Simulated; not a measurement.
H in TiPd

Theory: DFT PBE, scalar-relativistic, plane waves, PAW.

Cutoff 420 eV; k points 12×12×12 on the computed 2-atom cell (Γ-centred); Gaussian smearing, width 0.10 eV; no spin polarisation for the host; each changed cell takes a mesh and smearing chosen by its own gap and starts from the host's moments or customary ones, or runs without spin. Cells and atoms are relaxed to the nearest stationary point that keeps the symmetry of their start (forces under 0.02 to 0.04 eV/Å, stress under 0.1 to 0.2 GPa); energies are at zero smearing, without zero-point or thermal terms.

Relaxed host (gap on the mesh 0 eV):

```
Ti Pd
1.0
     3.17519    0.00000    0.00000
     0.00000    3.17519    0.00000
     0.00000    0.00000    3.17519
Ti Pd
1 1
Direct
  0.50000 0.50000 0.50000
  0.00000 0.00000 0.00000
```

Cases: (1) 1 H in a 2×2×1 repeat of the cell, at (0.000 0.028 0.500) in fractions of that repeat, 1.60 Å from the nearest atom of the relaxed host.

The table gives the energy per H taken from half an H2 molecule (negative: uptake is favourable), the swelling and the final surroundings.

| case | formula | energy per H (eV) | ΔV (%) | principal strains (%) | nearest host atoms of the first H | gap (eV) |
| --- | --- | --- | --- | --- | --- | --- |
| 1 | Ti4HPd4 | -0.71 | -0.9 | +23.9 -10.6 -10.6 | 6 (PdTi) from 1.97 Å | 0 |

Each ion keeps what symmetry its start has, so a lower place off a symmetric site can be missed, above all for H.

Relaxed structure of case 1:

```
Ti Pd H
1.0
     5.67932    0.00000    0.00000
     0.00000    5.67929    0.00000
     0.00000    0.00000    3.93437
Ti Pd H
4 4 1
Direct
  0.25312 0.25620 0.50000
  0.25311 0.74997 0.50000
  0.74688 0.25620 0.50000
  0.74689 0.74997 0.50000
  0.50000 0.50310 0.00000
  0.50000 0.00308 0.00000
  0.00000 0.50308 0.00000
  0.00000 0.00310 0.00000
  0.00000 0.00308 0.50000
```

In Ti4HPd4 a bond of the host changes by more than 0.6 Å or the volume by a third: the framework has rearranged or swollen or shrunk strongly, and the figure may no longer describe a topotactic step.

Cost: 2 runs of about 2.1 core-minutes in all, on Intel Xeon 6975P-C (Granite Rapids) (shared hosts).